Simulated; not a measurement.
**MoS2: the effect of functional**

MoS2, a slab with vacuum:

```
Mo S
1.0
     3.18413    0.00000    0.00000
    -1.59206    2.75753    0.00000
     0.00000    0.00000   17.33460
Mo S
1 2
Direct
  0.00000 0.00000 0.00000
  0.33333 0.66667 0.91051
  0.33333 0.66667 0.08949
```

Alike in all runs:

* Program: an electronic-structure code
* Task: band structure
* Potentials or basis: all-electron LAPW, scalar-relativistic
* Cutoff: 241 eV (chosen from the basis error)
* Basis error allowed: 0.002 eV/atom
* k mesh: 10 × 10 × 2
* Occupations: fermi-dirac, width 0.05 eV
* Spin: no spin polarisation

```csv
functional,gap on the mesh (eV),largest force (eV/Å)
LDA,1.73,0.39
PBEsol,1.73,0.15
r2SCAN,?,?
```

What does the run with functional r2SCAN give?

gap on the mesh 1.82 eV; largest force 0.02 eV/Å.

A k mesh can miss the band edges.

Runs at the PBE level aren't shown here.

Wall times with 3 atoms in the input: LDA band structure, 36 s; PBEsol band structure, 36 s; r2SCAN band structure, 40 s. They ran on 2 threads of Arm Neoverse V1. This isn't a like-for-like benchmark. The hosts were shared, so the times are rough. The program was a development build.
